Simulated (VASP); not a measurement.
Runs of VASP 6.6.1 on GaAs. The structure is hexagonal, space group P6_3mc (No. 186). Conventional cell: a = 3.994 Å, b = 3.994 Å, c = 6.586 Å, α = 90.00°, β = 90.00°, γ = 120.00°. As (site symmetry 3m) has 4 Ga at 2.45 to 2.46 Å as nearest neighbours. Around Ga (site symmetry 3m) lie 4 As at 2.45 to 2.46 Å. Measurements of this composition are mostly on another form, of space group No. 216.

| task | level | spin | cell | k mesh | cutoff (eV) | smearing | gap on the mesh (eV) | pressure (GPa) | relaxed volume (Å³/atom) | largest force (eV/Å) |
| --- | --- | --- | --- | --- | --- | --- | --- | --- | --- | --- |
| relaxation of cell and atoms | PBEsol+rVV10 | off | relaxed | 8 × 8 × 4 | 600 | fermi-dirac 0.05 eV | 0.46 | 0.0 | 22.57 | - |
| relaxation of cell and atoms | revPBE+D3(BJ) | off | relaxed | 8 × 8 × 4 | 600 | fermi-dirac 0.05 eV | (b) | 0.0 | (c) | 0.01 |
| band structure | BLYP | off | as given | 8 × 8 × 4 | 520 | fermi-dirac 0.05 eV | 0.35 | 6.6 | - | 0.02 |
| band structure | revPBE | off | as given | 8 × 8 × 4 | 520 | fermi-dirac 0.05 eV | (a) | - | - | - |
| single point | PBE | off | as given | 8 × 8 × 4 | 520 | gaussian 0.02 eV | 0.47 | 2.9 | - | 0.01 |
| relaxation of cell and atoms | RPBE+D4 | off | relaxed | 8 × 8 × 4 | 600 | fermi-dirac 0.05 eV | 0.74 | 0.0 | 22.31 | 0.01 |
| relaxation of cell and atoms | revPBE+D4 | off | relaxed | 8 × 8 × 4 | 600 | fermi-dirac 0.05 eV | 0.66 | 0.0 | 22.45 | 0.02 |
| single point | PBE | off | as given | 8 × 8 × 4 | 520 | gaussian 0.026 eV | 0.47 | 2.9 | - | 0.01 |
| band structure | PW91 | off | as given | 8 × 8 × 4 | 520 | fermi-dirac 0.05 eV | 0.46 | - | - | - |
| band structure | PBEsol | SOC, no magnetisation | as given | 6 × 6 × 3 | 520 | fermi-dirac 0.05 eV | - | -0.2 | - | 0.01 |
| band structure | RPBE | off | as given | 8 × 8 × 4 | 520 | fermi-dirac 0.05 eV | 0.60 | - | - | - |
| single point | PBE | off | as given | 8 × 8 × 4 | 520 | gaussian 0.028 eV | 0.47 | 2.9 | - | 0.01 |

Alike in all rows: potentials or basis VASP PAW PBE potentials, release 64 (As, Ga_d).

**Question.** Fill in the values left out.

**Answer.** (a) 0.56; (b) 0.61; (c) 22.59.

Caveats: the PAW data sets were made with another functional, which shifts forces and pressure a little (some runs).

A k mesh can miss the band edges, and rows without SOC leave out spin-orbit coupling on As, Ga.

Time and hardware: 12 timed runs behind this (inputs of 4 atoms) took 46 s to 11 min of wall time each (median 3.4 min), on one MPI rank of various AMD EPYC and Intel Xeon processors. Of these: PBE single point (3 runs), 46 s to 2 min each; PW91 band structure, 3.2 min; revPBE+D4 cell relaxation, 3.3 min; RPBE band structure, 3.8 min; revPBE band structure, 3.9 min; PBEsol band structure with spin-orbit coupling, 11 min. Launch command of the longest: `mpirun -np 1 vasp_ncl > vasp.out`. This isn't a like-for-like benchmark. The hosts were shared with other jobs, which can slow a run.
